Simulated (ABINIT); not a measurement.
Runs of ABINIT 10.8.3 (patched build) on Li. It takes space group Im-3m (No. 229, cubic). The conventional cell has a = 3.509 Å, b = 3.509 Å, c = 3.509 Å, α = 90.00°, β = 90.00°, γ = 90.00°. Around Li (site symmetry m-3m) lie 8 Li at 3.04 Å. 

```csv
task,level,potentials or basis,cell,k mesh,cutoff (eV),smearing,cell freedom (optcell),optimiser (ionmov),cutoff smearing ecutsm (Ha),force stop (Ha/bohr),bands in the sums,gap on the mesh (eV),pressure (GPa)
single point,PBEsol,PseudoDojo NC SR PBEsol v0.4.1 standard,as given,8 × 8 × 8,898,fermi-dirac 0.05 eV,-,-,-,-,-,none,(a)
relaxation of cell and atoms,LDA,PseudoDojo NC SR LDA v0.4.1 standard,relaxed,8 × 8 × 8,1007,fermi-dirac 0.05 eV,2,2,0.5,2e-05,-,none,0.0
positron lifetime,PBE,JTH PAW PBE v2.0,as given,8 × 8 × 8,354,cold (ABINIT) 0.2 eV,-,-,-,-,-,none,-1.2
single point,PBE,PseudoDojo NC SR PBE v0.4.1 standard,as given,8 × 8 × 8,816,fermi-dirac 0.05 eV,-,-,-,-,-,none,-
```

Alike in all rows: no spin polarisation.

Fill in the values left out.

(a) -1.1.

Caveats: the PAW basis is incomplete for the positron (some runs).

A gap of «none» marks a metal or a gap under the smearing width.

Run times: 4 timed runs behind this took 2.1 to 28 s of wall time each, on one thread of various Arm Neoverse and Intel Xeon processors. Among them: PBE single point, 3.4 s; PBEsol single point, 5.4 s; LDA cell relaxation, 28 s. Launch command: `abinit run.abi > log 2>&1`. This isn't a like-for-like benchmark. The hosts were shared, so the times are rough.
